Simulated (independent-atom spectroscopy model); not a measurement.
## Microprobe k-ratios of BaCr₂As₂

Material: BaCr₂As₂, density 5.862 g/cm³ (from a DFT-relaxed cell). Simulated microprobe data: single-scattering Monte Carlo (8000 tracks, Dirac elastic cross sections, Joy-Luo stopping), k-ratios against notional pure-element standards, absorption on the way out, no fluorescence or Coster-Kronig feeding. H to Be give no line.

Beam 20 keV at normal incidence, take-off angle 40°.

```
 line  mass share (%)  k-ratio  k / mass fraction  escaping fraction  mean depth (nm)
Ba Lα            35.1    0.324               0.92               0.89              440
Cr Kα            26.6    0.267               1.00               0.89              420
As Lα            38.3    0.187               0.49               0.30              510
```

Run: 1.1 s of CPU time on 1 thread of Intel(R) Xeon(R) Processor @ 2.60GHz (shared host), peak memory 0.87 GiB. The time includes the standards where they had not yet been cached.
